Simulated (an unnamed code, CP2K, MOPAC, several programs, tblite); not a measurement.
## What each method gives for Sr2ZrO4 (I4/mmm)

A 7-atom cell of Sr2ZrO4 (I4/mmm) from a materials database, relaxed with r2SCAN in the unnamed code, was computed with several methods. It is tetragonal, I4/mmm (No. 139); a = 4.121 Å, c = 12.752 Å in the conventional setting, 15.47 Å³ an atom. Sr has 9 O at 2.39–2.92 Å; Zr has 6 O at 2.06–2.11 Å; O has 1 Zr at 2.11 Å and 5 Sr at 2.39–2.92 Å; O has 2 Zr at 2.06 Å and 4 Sr at 2.79 Å. (Simulation; spin polarisation is off.)

```xyz
7
Lattice="-2.0603 2.0603 6.3760 2.0603 -2.0603 6.3760 2.0603 2.0603 -6.3760" Properties=species:S:1:pos:R:3 pbc="T T T"
Sr    0.0000    0.0000    4.4995
Sr    0.0000    0.0000    8.2525
Zr    0.0000    0.0000    0.0000
O     0.0000    0.0000    2.1076
O     0.0000    0.0000   10.6444
O     0.0000    2.0603    0.0000
O     2.0603    0.0000    0.0000
```

Gaps and times are for a single point on this cell; volume and bulk modulus come from each method's own relaxation or energy curve at fixed shape, which is too stiff where a cell has free coordinates or axes. Times are rough, from shared hosts (Arm Neoverse V2), and each method has its own mesh and cell size. A dagger marks a closed or tiny gap in a crystal that DFT finds insulating: a failure of the method or a wrong SCF state. A double dagger marks a value from a curve with shape and coordinates held. GFN1-xTB (tblite): levels, charges or heat of formation failed a check of plausibility, so no values are given. A star marks a curve whose lowest point is an end point. PM6 (MOPAC), PM7 (MOPAC), GFN1-xTB (tblite), GFN2-xTB (tblite) treat a cluster of cells at its zone centre, which samples few k points: where these miss a band edge, the gap comes out too large for that reason alone. Gaps from k meshes are read at a limited set of points (mesh, symmetry points, PBE's band edges), so each method's own least gap may be somewhat smaller. xTB and the PM methods were fitted mostly to molecules, and can miss a solid's gap by electronvolts. Minimal bases can be far off for gaps. d marks a direct gap, i an indirect one (no mark: not told apart), a dash a value that wasn't computed or didn't pass its checks.

```
                          method              kind  gap (eV)  own volume (Å³/atom)  bulk modulus (GPa)  atoms computed  processor time
light PBE (260 eV, its own mesh)  light plane-wave    3.21 i                     –                   –               7             2 s
                     PM7 (MOPAC)    semi-empirical      9.01                     –                   –              56               –
               GFN1-xTB (tblite)     tight binding         –                     –                   –              56               –
                     PM6 (MOPAC)    semi-empirical      6.54                     –                   –              56               –
               GFN2-xTB (tblite)     tight binding     0.00†                     –                   –              56               –
                             PBE         semilocal    3.25 i                 15.75                126‡               7            13 s
                          r2SCAN         semilocal    3.77 i                 15.47                137‡               7            30 s
                  PBE/SZV (CP2K)       small basis    1.33 d               17.03*‡                   –               7               –
                 PBE/DZVP (CP2K)       small basis    3.17 i                15.79‡                128‡               7               –
```

Against r2SCAN (3.77 eV) and with closed or daggered gaps left aside, the nearest gap at the points sampled is that of PBE (-0.52 eV) and the farthest that of PM7 (MOPAC) (+5.24 eV). r2SCAN is only a yardstick of convenience: semilocal gaps usually lie below measured ones, which GLLB-SC and hybrids aim to mend.

Volumes against r2SCAN's: PBE +1.9 %.

Runs without a result: GLLB-SC (GPAW) (single point, out of time).

The runs are scalar-relativistic, without spin-orbit coupling.
